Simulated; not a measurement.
# TiSe2 (P-3m1): relaxation of cell and atoms with HISS

Aim: the relaxation of cell and atoms of TiSe2 with HISS.

The COD entry that gives the cell may itself be a prediction, so a difference from it is no test against experiment.

All numbers are computed with an electronic-structure code; they aren't measurements. Logs are shortened: lines on timing, memory, paths and dates and some standing lists are left out, and cuts for length are marked.

**1. The structure**

The structure is trigonal, space group P-3m1 (No. 164). The conventional cell has a = 3.536 Å, b = 3.536 Å, c = 6.004 Å, α = 90.00°, β = 90.00°, γ = 120.00°. Se (site symmetry 3m) is surrounded by 3 Ti at 2.55 Å. Ti (site symmetry -3m) has 6 Se at 2.55 Å as nearest neighbours.

**2. Relaxation of cell and atoms, HISS**

File input.yaml:

```yaml
crystal:
  lattice:
    - [3.536, 0.0, 0.0]
    - [-1.768, 3.0622658278, 0.0]
    - [0.0, 0.0, 6.004]
  atoms:
    - { symbol: Se, position: [0.6666666667, 0.3333333333, 0.7448] }
    - { symbol: Se, position: [0.3333333333, 0.6666666667, 0.2552] }
    - { symbol: Ti, position: [0.0, 0.0, 0.0] }
hamiltonian:
  xc: hiss
  pseudopotentials: { kind: paw }
kpoints:
  mp_grid: { grid: [5, 5, 3] }
scf:
  occupations: { method: fermi_dirac, width: 0.05 }
  exx: { singularity: none }
output:
  forces: true
  stress: true
relax:
  f_tol: 0.01
  max_steps: 40
  cell: { stress_tol: 0.05 }
```

Potentials or basis: built-in PAW.

Run with:

```console
$ dft run input.yaml --threads 2 --pin off --max-ram 5632MiB --backend cpu --events-out ev --progress --plain --runs-dir out
```

Standard output:

```text
Warning: RAYON_NUM_THREADS=2 ignored (pool sized by the plan → 2); use --threads N
Engine: dft, x86_64-unknown-linux-gnu
Pseudopotentials: kind: paw
Pseudopotential: Se, paw, valence charge 16, recommended cutoff 420 eV (normal), Se.paw
Pseudopotential: Ti, paw, valence charge 12, recommended cutoff 420 eV (normal), Ti.paw
Functional definition: HISS
  parameter a = 0.6
  parameter omega_sr = 0.84/bohr
  parameter omega_lr = 0.20/bohr
  exchange = wpbe_x - a*(pbe_x_sr(omega_lr) - pbe_x_sr(omega_sr)) + a*(exact_x_sr(omega_lr) - exact_x_sr(omega_sr))
  correlation = pbe_c
Crystal: 3 atoms, lattice volume = 65.012 Å³
Basis set: ecut = 420 eV, 1287 PW (Γ), exchange–correlation on 48×48×90 points (8 copies of the dense FFT grid, shifted against one another)
Bands: 27, of which v1, the nominal top of the filled ones, is band 22 counted from 1 (21 counted from 0)
Symmetry: 12 space group operations
Space group: P-3m1 (ITA 164), of the structure as read, at distance tolerance 4.0e-5 Å
k-points: 12 of 75
Non-local potential: Se, projectors of the file, l = 0: 2, l = 1: 2, l = 2: 3, l = 3: 1
Non-local potential: Ti, projectors of the file, l = 0: 3, l = 1: 2, l = 2: 3, l = 3: 1
PAW form: soft (Blöchl's): semilocal exchange-correlation on the pseudo side does not see the compensation charge
PAW frozen core: Se, regenerated for the run's functional, and the local potential with it (the file was generated under x = pbe(κ = 0.804, μ = 0.2195149727645171), c = pbe(β = 0.06672455060314922))
PAW frozen core: Ti, regenerated for the run's functional, and the local potential with it (the file was generated under x = pbe(κ = 0.804, μ = 0.2195149727645171), c = pbe(β = 0.06672455060314922))
PAW one-centre angular grid: Se, 590 points (default); XC on 64 Gauss nodes
PAW one-centre angular grid: Ti, 590 points (default); XC on 64 Gauss nodes
Initial density: superposition of atomic densities (neutral atoms: chi_scale 0, normalization atom), corrected by the library's trained network
Initial wavefunctions: pseudopotential atomic-orbital guess
Functional: x = wpbeh, c = pbe(β = 0.06672455060314922), warm-up for x = wpbeh + 0.6 (exact − pbe) at middle range (ω = 1.5873699446856468 to 0.37794522492515403 Å⁻¹), c = pbe(β = 0.06672455060314922)
SCF iter   1: F=—  HF=-13441.370086 eV  |F-HF|=—  |Δ(HF+E_count)|=         —  Δρ=1.88e-3  dr2=1.39e-3  ethr=1.77e-3  ⟨swp⟩=5.0  Hψ=1141  notcnv=0
preconditioner: auto → none  [insulator: Δε(μ)=0.179 eV  Ē_g=7.170 eV  σ=0.050 eV  W_gap=0.71  n_scr=22 (ndim 8)  ℏωp=18.4 eV  f_vac=0.032  D(μ)=1.10/eV (n_scr^D=2)]
SCF iter   2: F=—  HF=-13441.371255 eV  |F-HF|=—  |Δ(HF+E_count)|=   1.17e-3  Δρ=9.73e-4  dr2=2.75e-4  ethr=3.15e-6  ⟨swp⟩=4.0  Hψ=1003  notcnv=0
SCF iter   3: F=—  HF=-13441.371468 eV  |F-HF|=—  |Δ(HF+E_count)|=   2.14e-4  Δρ=3.94e-4  dr2=9.34e-5  ethr=6.26e-7  ⟨swp⟩=3.3  Hψ=708  notcnv=0
[... 389 lines left out ...]
basis re-selected at this cell: Δ(F+E_penalty+E_count) = -7.472e-4 eV, ΔP = +0.014 GPa vs the last step (what re-selecting the basis moved, of the pressure what is left beyond the Pulay correction that the steps carried, after the strain that the cell walked since its last selection, with what the two solves' SCF thresholds leave and, on support functions, any second-order correction that the steps lacked; it is no measure of the basis error at this ecutwfc). This SCF's stress stands 3.76e-2 GPa from its target on what of the cell is left free (relax.cell.stress_tol is 5.00e-2 GPa) and its largest allowed force component is 2.34e-4 eV/Å (relax.f_tol is 1.00e-2 eV/Å): within both
hybrid SCF converged: 3 outer / 15 inner (+0 warm-up), last move |dexx| = 1.01e-11 eV, tail = 7.23e-12 eV
Stability not checked: this state was not tested for a lower state beside it, because the functional holds exact exchange (a hybrid, or Hartree-Fock), whose exchange loop this test does not read (fock_operator; see scf.lower_state_search)
Free energy (F): -13444.889309 eV
Frozen-core exchange: fock
Harris-Foulkes:  -13444.889309 eV  (|F-HF|=0.00e0)
Internal energy: -13444.889018 eV  (E = F + TS)
E sigma→0 (E₀):  -13444.889164 eV
Entropy (-TS):   -0.000291 eV (-0.097 meV/atom)
Fermi energy:    8.498483 eV
--- Per-component energies (eV) ---
  E_band       = -1130.638067
  E_kinetic    = 508.009804
  E_local      = -6381.365175  (includes V_loc(G=0)·N_el)
  E_nonlocal   = -1193.030833
  E_hartree    = 3063.518645
  E_xc         = -231.485619
  E_vxc        = -244.014349  (∫ρ·V_xc dr)
  E_exx        = -165.675407  (= α·E_x^exact, valence–valence)
  E_paw        = -4779.395392  (= ΣΔE_a)
  E_vpaw       = 384.077036  (= ΣTr[D̂ρ^β])
  E_aug_tail   = -0.001067  (compensation charges beyond the density's cutoff)
  E_ewald      = -4267.012660
  E_core_change = 1.548687  (= ΣΔE_core)
  E_smearing   = -0.000291  (= −TS)
  E_closure    = 0.000000  (closes the sum)
  Σ components = -13444.889309   (vs F -13444.889309, Δ=0.00e0)
--- Forces (eV/Å), atoms counted from 1 ---
  atom   1  Se    -0.00000000    -0.00000000     0.00023417
  atom   2  Se    -0.00000000     0.00000000    -0.00023417
  atom   3  Ti     0.00000000    -0.00000000     0.00000000
  max |Σ_I F_I| component: 4.63e-18 eV/Å
--- Stress (GPa, compression-positive) ---
        0.004425       0.000000       0.000000
        0.000000       0.004425      -0.000000
        0.000000      -0.000000       0.037611
  P = ⅓ Tr σ = 0.0155 GPa (0.155 kbar)
--- Band table (eV; the first three rows and the last of 12) ---
  k-point 0: bands = ["-56.3650", "-43.0527", "-43.0527", "-43.0519", "-43.0519", "-43.0421", "-43.0421", "-43.0409", "-43.0409", "-43.0365", "-43.0359", "-30.8684", "-30.8089", "-30.8089", "-8.3910", "-6.7812", "2.0805", "4.7115", "4.7115", "7.5610", "8.2339", "8.2339", "9.2284", "9.2284"]
  k-point 1: bands = ["-56.3650", "-43.0527", "-43.0527", "-43.0519", "-43.0519", "-43.0421", "-43.0421", "-43.0409", "-43.0409", "-43.0364", "-43.0360", "-30.8684", "-30.8089", "-30.8089", "-8.2601", "-6.9978", "2.8254", "4.7267", "4.7267", "6.0786", "8.1662", "8.1662", "9.2263", "9.2263"]
  k-point 2: bands = ["-56.3612", "-43.0522", "-43.0521", "-43.0519", "-43.0512", "-43.0424", "-43.0421", "-43.0410", "-43.0408", "-43.0360", "-43.0355", "-30.8601", "-30.8529", "-30.8191", "-7.8959", "-6.6362", "2.6780", "3.8706", "4.8040", "5.4157", "6.9995", "7.4296", "9.2785", "10.2765"]
  k-point 11: bands = ["-56.3533", "-43.0521", "-43.0509", "-43.0504", "-43.0503", "-43.0422", "-43.0420", "-43.0418", "-43.0409", "-43.0348", "-43.0347", "-30.9207", "-30.8661", "-30.8418", "-6.4685", "-6.3729", "2.3116", "3.0065", "4.2623", "4.5626", "5.0919", "5.5502", "9.7110", "10.4571"]
  guard bands above this table: 3 of the run's 27 bands. The solve was not asked for them (output.publish_guard_bands: true or output.eigenvalues: true publishes all)
--- Relaxed structure (7 steps of the walk, 6 accepted, 1 SCFs on fresh bases) ---
  F+E_penalty+E_count = -13444.88930921 eV   max|allowed force component| = 2.342e-4 eV/Å   (the final SCF, on the basis selected at the relaxed cell)
  cell:  # Å, volume = 70.6300 Å³
    - [3.5746877897325446, -5.4196442203781595e-33, 3.3527256294666784e-17]
    - [-1.7873438948662723, 3.0957704365064296, -8.381814073666696e-18]
    - [5.692806753183835e-17, 1.6433717556976026e-17, 6.382374839110632]
  atoms:
    - { symbol: Se, position: [0.6666666666666666, 0.33333333333333326, 0.7671563186716301] }
    - { symbol: Se, position: [0.33333333333333326, 0.6666666666666665, 0.23284368132836972] }
    - { symbol: Ti, position: [-1.1815422516317659e-34, -9.257781879335689e-35, -9.63093202296695e-20] }
```

Wall time 2 min (2 threads of AMD EPYC 9R45 (Zen 5), shared host); peak memory 1.6 GiB.

Results:

```
Free energy                            : -13444.8893 eV
Relaxed volume                         : 23.54 Å³/atom
Relaxed cell                           : a = 3.575 Å, b = 3.575 Å, c = 6.382 Å, α = 90.00°, β = 90.00°, γ = 120.00°
Space group after relaxing (to 0.05 Å) : P-3m1 (No. 164)
Energy gained by relaxing              : 15.6 meV/atom
Ionic steps                            : 7
Pressure after relaxing                : 0.0 GPa
Band gap on the k mesh                 : 0.57 eV, indirect (least direct gap 0.99 eV)
```

Step by step:
```tsv
step	energy change (eV)	largest force (eV/Å)	volume (Å³)
1	0.0000	0.5115	65.01
2	-0.0415	0.0167	68.25
3	-0.0446	0.0122	69.10
4	-0.0461	0.0016	70.08
5	-0.0462	0.0006	70.50
6	-0.0462	0.0000	70.63
7	-0.0469	0.0002	70.63
```

Final structure:
```cif
data_structure
_symmetry_space_group_name_H-M 'P 1'
_symmetry_Int_Tables_number 1
_cell_length_a 3.5747
_cell_length_b 3.5747
_cell_length_c 6.3824
_cell_angle_alpha 90.000
_cell_angle_beta 90.000
_cell_angle_gamma 120.000
_cell_volume 70.63
loop_
_atom_site_label
_atom_site_type_symbol
_atom_site_fract_x
_atom_site_fract_y
_atom_site_fract_z
_atom_site_occupancy
Se1 Se 0.66667 0.33333 0.76716 1
Se2 Se 0.33333 0.66667 0.23284 1
Ti1 Ti 0.00000 0.00000 0.00000 1
```

Caveat: odd divisions of the mesh miss points on the zone boundary, where band edges often lie, so the gap on the mesh can be too wide; the plane-wave basis is chosen anew once the cell has moved, so the energies of steps on either side of that aren't comparable; the PAW data sets come from PBE, with cores solved anew for the run's functional, which leaves a small shift of forces and pressure. Zero-point motion and thermal expansion aren't in these numbers.
